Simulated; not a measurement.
# Li: the change of pressure with volume scale

Results calculated with an electronic-structure code, not measured. Periodic Kohn-Sham DFT of a crystal at fixed atoms, scaled to volume_scale times the given cell; pressure positive in compression, energy less spherical unpolarised free atoms, largest_vzz the field gradient of largest size among the nuclei.

The cell before it is scaled or strained (space group P6_3/mmc, No. 194):
```
cell vectors (Å)
   3.1110     0.0000     0.0000
  -1.5555     2.6942     0.0000
   0.0000     0.0000     5.0930
atoms (fractions of the cell vectors)
Li  0.33333  0.66667  0.25000
Li  0.66667  0.33333  0.75000
```

Settings of every row: method frozen-core PAW; functional PBE; relativity scalar; k mesh 15x15x8; filling fermi-dirac; smearing width 0.03 eV; wave cutoff 420 eV; paw set soft_2.

Atom start moment: 0 on all atoms.

| row | volume scale | V (Å³/atom) | pressure (GPa) |
| --- | --- | --- | --- |
| 1 | 0.9405 | 20.074 | 0.102 |
| 2 | 0.98 | 20.917 | -0.444 |
| 3 | 1 | 21.344 | -0.685 |
| 4 | 1.02 | 21.771 | ? |
| 5 | 1.06 | 22.625 | -1.291 |

Question: what pressure should row 4 give?

Worked fit of pressure. Take u = (V_r/V)^(2/3) − 1 with V_r = 21.131 Å³ an atom, which is twice the finite (Eulerian) strain; such expansions in the strain, on which the Birch-Murnaghan equation of state is built, carry the rest volume and the bulk modulus. The shown rows have u = 0.0348, 0.00681, -0.00666, -0.04452. Least squares give pressure = −0.5675 + 17.927 × u + 37.68 × u² GPa; a straight line predicts inner rows, each left out in turn, worse (root mean square 0.038 against 0.00057 GPa). All shown rows lie on it to the printed digit. The pressure vanishes at u = 0.0298, or V = 20.22 Å³ an atom, and there the bulk modulus at fixed shape and fractions is B = −V dP/dV = (2/3)(1 + u) dP/du = 13.8 GPa. Letting shape and atoms relax would as a rule lower it, by much in layered, chain or molecular crystals. The withheld row has u = -0.0197, so the fit gives −0.5675 + 17.927 × (-0.0197) + 37.68 × (-0.0197)² = -0.906 GPa.

The calculation gave -0.905 GPa. The fit lies 0.001 GPa (0.072 % of the column's range) below it, one unit of the last digit.

Time and hardware: 5 timed runs behind this (inputs of 2 atoms) needed 1.5 to 57 s of wall time each (median 1.6 s), on one thread (processor not recorded). The program was a development build.
